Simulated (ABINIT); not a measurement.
# SnSe2 (P-3m1) in ABINIT: a series of runs, part 2 of 2

ABINIT 10.8.3 (patched build). Earlier steps stand in the parts before.

**3. Band structure, SOGGA**

run.abi

```
ndtset 2

pp_dirpath "./"
pseudos "Sn.GGA_PBE-JTH_sp.xml, Se.GGA_PBE-JTH.xml"

acell 7.2017462609 7.2017462609 11.5953595007
rprim
     1.0000000000     0.0000000000     0.0000000000
    -0.5000000000     0.8660254038     0.0000000000
     0.0000000000     0.0000000000     1.0000000000
ntypat 2
znucl 50 34
natom 3
typat 1 2 2
xred
     0.0000000000     0.0000000000     0.0000000000
     0.6666666667     0.3333333333     0.7510000000
     0.3333333333     0.6666666667     0.2490000000

ecut 408.170794 eV
pawecutdg 30.0

ixc -150130

occopt 3
tsmear 0.00183747

nstep 100

iomode 3
prtwf 0
prteig 0
prtebands 0
enunit 2
prtden1 1

kptopt1 1
ngkpt1 8 8 5
nshiftk1 1
shiftk1 0.0 0.0 0.0
nband1 12
tolvrs1 1.0e-9

iscf2 -2
getden2 1
nband2 16
nbdbuf2 2
tolwfr2 1.0e-12
kptopt2 -7
ndivsm2 8
prteig2 1
kptbounds2
     0.0000000000     0.0000000000     0.0000000000
     0.5000000000     0.0000000000     0.0000000000
     0.3333333333     0.3333333333     0.0000000000
     0.0000000000     0.0000000000     0.0000000000
     0.0000000000     0.0000000000     0.5000000000
     0.5000000000     0.0000000000     0.5000000000
     0.3333333333     0.3333333333     0.5000000000
     0.0000000000     0.0000000000     0.5000000000
```

Potentials or basis: JTH PAW PBE v2.0 sp.

The run is started by

```console
$ abinit run.abi > log 2>&1
```

run.abo:

```text
.Version 10.8.3 of ABINIT
 DATASET    1 : space group P-3 m 1 (#164); Bravais hP (primitive hexag.)
================================================================================
 Values of the parameters that define the memory need for DATASET  1.
     intxc =       0    ionmov =       0      iscf =      17    lmnmax =      13
     lnmax =       5     mgfft =      45  mpssoang =       3    mqgrid =    3001
     natom =       3  nloc_mem =       2    nspden =       1   nspinor =       1
    nsppol =       1      nsym =      12    n1xccc =       1    ntypat =       2
    occopt =       3   xclevel =       2
       mpw =        1460          nfft =       32805          nkpt =          40
 PAW method is used; the additional fine FFT grid is defined by:
   mgfftf=        60    nfftf =     77760
================================================================================
================================================================================

 DATASET    2 : space group P-3 m 1 (#164); Bravais hP (primitive hexag.)
================================================================================
 Values of the parameters that define the memory need for DATASET  2.
     intxc =       0    ionmov =       0      iscf =      -2    lmnmax =      13
     lnmax =       5     mgfft =      45  mpssoang =       3    mqgrid =    3001
     natom =       3  nloc_mem =       2    nspden =       1   nspinor =       1
    nsppol =       1      nsym =      12    n1xccc =       1    ntypat =       2
    occopt =       3   xclevel =       2
[... 1453 lines left out ...]
 kpt#  88, nband= 16, wtk=  1.00000, kpt=  0.0588  0.0588  0.5000 (reduced coord)
 -13.42601  -12.15874   -4.96069   -1.70671   -1.02493   -0.92192   -0.28772    0.02762
   2.80898    3.79086    4.96203    5.03591    7.55667    8.48974    8.88828    9.82195
 kpt#  89, nband= 16, wtk=  1.00000, kpt=  0.0392  0.0392  0.5000 (reduced coord)
 -13.48387  -12.19769   -4.89812   -1.70681   -0.73855   -0.64069   -0.15377    0.07028
   2.80514    3.49174    4.77224    4.81358    7.93907    8.43860    8.72335    9.73969
 kpt#  90, nband= 16, wtk=  1.00000, kpt=  0.0196  0.0196  0.5000 (reduced coord)
 -13.51885  -12.22156   -4.86287   -1.71936   -0.51682   -0.47470   -0.00298    0.07725
   2.76848    3.23842    4.67737    4.69039    8.34058    8.37537    8.62535    9.43907
 kpt#  91, nband= 16, wtk=  1.00000, kpt=  0.0000  0.0000  0.5000 (reduced coord)
 -13.53055  -12.22961   -4.85153   -1.72492   -0.42754   -0.42754    0.07104    0.07104
   2.74685    3.13609    4.65170    4.65170    8.34658    8.59379    8.59379    9.20281

== END DATASET(S) ==============================================================
================================================================================

 -outvars: echo values of variables after computation  --------
            acell      7.2017462609E+00  7.2017462609E+00  1.1595359501E+01 Bohr
           etotal1    -2.2752497937E+01
            fcart1    -4.9851709583E-29  1.4390948973E-28 -0.0000000000E+00
                      -1.2462927396E-28 -1.5830043871E-28 -1.1681287165E-02
                       1.7448098354E-28  1.4390948973E-29  1.1681287165E-02
            rprim      1.0000000000E+00  0.0000000000E+00  0.0000000000E+00
                      -5.0000000000E-01  8.6602540380E-01  0.0000000000E+00
                       0.0000000000E+00  0.0000000000E+00  1.0000000000E+00
           strten1    -3.8994307386E-05 -3.8994307577E-05 -1.1685361600E-04
                       0.0000000000E+00  0.0000000000E+00  0.0000000000E+00
           xangst      0.0000000000E+00  0.0000000000E+00  0.0000000000E+00
                       1.9054999987E+00  1.1001409372E+00  4.6081359969E+00
                      -5.4052144433E-16  2.2002818744E+00  1.5278639990E+00
             xred      0.0000000000E+00  0.0000000000E+00  0.0000000000E+00
                       6.6666666667E-01  3.3333333333E-01  7.5100000000E-01
                       3.3333333333E-01  6.6666666667E-01  2.4900000000E-01
 Calculation completed.
```

What came out:

```
Free energy                                           : -619.1270 eV
Largest force                                         : 0.601 eV/Å
Band gap on the k mesh                                : 0.71 eV, indirect (least direct gap 1.00 eV)
Valence electrons inside the program's atomic spheres : Sn 2.51; Se 3.92
```

Forces in eV/Å, atoms in the order of the input:
```
Sn   0.000  0.000  0.000
Se   0.000  0.000 -0.601
Se   0.000  0.000  0.601
```

Levels at the corners of the path, in eV from the valence-band top:
```
point  band 6  band 7  band 8  band 9  band 10  band 11
    Γ   -0.48   -0.48   -0.04    0.96     2.78     4.54
    M   -2.77   -1.32   -0.39    1.01     3.63     5.20
    K   -3.47   -1.63   -1.63    1.31     6.57     6.57
    Γ   -0.48   -0.48   -0.04    0.96     2.78     4.54
    A   -0.83   -0.33   -0.33    2.35     2.74     4.25
    L   -2.09   -0.95   -0.79    0.74     4.11     4.68
    H   -3.85   -0.45   -0.45    2.48     4.58     4.58
    A   -0.83   -0.33   -0.33    2.35     2.74     4.25
```

Caveat: the PAW data sets were made with another functional, which shifts forces and pressure a little; spin-orbit coupling is left out, which moves the levels of the heavy elements; this set keeps more shells in the core, which shifts pressures and gaps; an odd mesh through Γ misses points on the zone boundary, where band edges often lie.

**4. Band structure, BP86**

run.abi: that of step 3 with these lines changed.

```diff
@@ -5,7 +5,7 @@
 
-acell 7.2017462609 7.2017462609 11.5953595007
+acell 3*1.0
 rprim
-     1.0000000000     0.0000000000     0.0000000000
-    -0.5000000000     0.8660254038     0.0000000000
-     0.0000000000     0.0000000000     1.0000000000
+     7.2017462609     0.0000000000     0.0000000000
+    -3.6008731305     6.2368952135     0.0000000000
+     0.0000000000     0.0000000000    11.5953595007
 ntypat 2
@@ -19,9 +19,9 @@
 
-ecut 408.170794 eV
+ecut 15.0
 pawecutdg 30.0
 
-ixc -150130
+ixc -106132
 
 occopt 3
-tsmear 0.00183747
+tsmear 0.05 eV
 
@@ -33,3 +33,3 @@
 prtebands 0
-enunit 2
+enunit 1
 prtden1 1
@@ -49,4 +49,5 @@
 kptopt2 -7
-ndivsm2 8
+ndivsm2 6
 prteig2 1
+prtvol2 -3
 kptbounds2
```

Potentials or basis: JTH PAW PBE v2.0 sp.

The run is started by

```console
$ abinit run.abi > log 2>&1
```

run.abo:

```text
.Version 10.8.3 of ABINIT
 DATASET    1 : space group P-3 m 1 (#164); Bravais hP (primitive hexag.)
================================================================================
 Values of the parameters that define the memory need for DATASET  1.
     intxc =       0    ionmov =       0      iscf =      17    lmnmax =      13
     lnmax =       5     mgfft =      45  mpssoang =       3    mqgrid =    3001
     natom =       3  nloc_mem =       2    nspden =       1   nspinor =       1
    nsppol =       1      nsym =      12    n1xccc =       1    ntypat =       2
    occopt =       3   xclevel =       2
       mpw =        1460          nfft =       32805          nkpt =          40
 PAW method is used; the additional fine FFT grid is defined by:
   mgfftf=        60    nfftf =     77760
================================================================================
================================================================================

 DATASET    2 : space group P-3 m 1 (#164); Bravais hP (primitive hexag.)
[... 970 lines left out ...]

== END DATASET(S) ==============================================================
================================================================================

 -outvars: echo values of variables after computation  --------
            acell      1.0000000000E+00  1.0000000000E+00  1.0000000000E+00 Bohr
           etotal1    -2.2840244115E+01
            fcart1    -2.4925854791E-29 -1.2951854076E-28 -0.0000000000E+00
                       1.2462927396E-28  3.0220992845E-28 -1.7049896914E-02
                      -9.9703419166E-29 -1.7269138769E-28  1.7049896914E-02
            rprim      7.2017462609E+00  0.0000000000E+00  0.0000000000E+00
                      -3.6008731305E+00  6.2368952135E+00  0.0000000000E+00
                       0.0000000000E+00  0.0000000000E+00  1.1595359501E+01
           strten1    -2.0114645150E-04 -2.0114645142E-04 -2.3693569917E-04
                       0.0000000000E+00  0.0000000000E+00  4.1148163988E-14
           xangst      0.0000000000E+00  0.0000000000E+00  0.0000000000E+00
                       1.9054999987E+00  1.1001409372E+00  4.6081359969E+00
                      -1.7639782332E-11  2.2002818744E+00  1.5278639990E+00
             xred      0.0000000000E+00  0.0000000000E+00  0.0000000000E+00
                       6.6666666667E-01  3.3333333333E-01  7.5100000000E-01
                       3.3333333333E-01  6.6666666667E-01  2.4900000000E-01
 Calculation completed.
```

What came out:

```yaml
Free_energy: -621.5147 eV
Largest_force: 0.877 eV/Å
Band_gap_on_the_k_mesh: 0.75 eV, indirect (least direct gap 1.00 eV)
Valence_electrons_inside_the_program's_atomic_spheres: Sn 2.52; Se 3.95
```

Forces on the atoms (eV/Å):
```
Sn   0.000  0.000  0.000
Se   0.000  0.000 -0.877
Se   0.000  0.000  0.877
```

Levels at the corners of the path, in eV from the valence-band top:
| point | band 4 | band 5 | band 6 | band 7 | band 8 | band 9 | band 10 | band 11 | band 12 | band 13 |
| --- | --- | --- | --- | --- | --- | --- | --- | --- | --- | --- |
| Γ | -0.73 | -0.73 | -0.47 | -0.47 | -0.04 | 0.96 | 2.95 | 4.59 | 4.59 | 8.14 |
| M | -4.52 | -2.95 | -2.72 | -1.28 | -0.38 | 1.07 | 3.77 | 5.42 | 5.44 | 7.23 |
| K | -3.76 | -3.76 | -3.40 | -1.59 | -1.59 | 1.32 | 6.61 | 6.61 | 7.14 | 7.45 |
| Γ | -0.73 | -0.73 | -0.47 | -0.47 | -0.04 | 0.96 | 2.95 | 4.59 | 4.59 | 8.14 |
| A | -2.09 | -0.82 | -0.82 | -0.31 | -0.31 | 2.33 | 2.90 | 4.31 | 4.31 | 8.14 |
| L | -4.97 | -2.56 | -2.04 | -0.92 | -0.77 | 0.77 | 4.27 | 4.79 | 5.86 | 6.29 |
| H | -4.27 | -4.27 | -3.77 | -0.43 | -0.43 | 2.44 | 4.69 | 4.69 | 6.17 | 8.27 |
| A | -2.09 | -0.82 | -0.82 | -0.31 | -0.31 | 2.33 | 2.90 | 4.31 | 4.31 | 8.14 |

Caveat: the PAW data sets were made with another functional, which shifts forces and pressure a little; spin-orbit coupling is left out, which moves the levels of the heavy elements; this set keeps more shells in the core, which shifts pressures and gaps; an odd mesh through Γ misses points on the zone boundary, where band edges often lie.

**5. Summary**

```tsv
level	gap on the mesh (eV)	largest force (eV/Å)
PW91	0.75	0.84
SOGGA	0.71	0.60
BP86	0.75	0.88
```

Alike in all rows: task band structure; potentials or basis JTH PAW PBE v2.0 sp; no spin polarisation; cell as given; k mesh 8 × 8 × 5; cutoff (eV) 408; smearing fermi-dirac 0.05 eV.

On the cell as given the gap runs from 0.71 eV (SOGGA) to 0.75 eV (PW91).

Caveats: the PAW data sets were made with another functional, which shifts forces and pressure a little; spin-orbit coupling is left out, which moves the levels of the heavy elements; this set keeps more shells in the core, which shifts pressures and gaps; an odd mesh through Γ misses points on the zone boundary, where band edges often lie.

Total energies depend on the potentials used, so only differences within one code and one set of settings carry meaning.
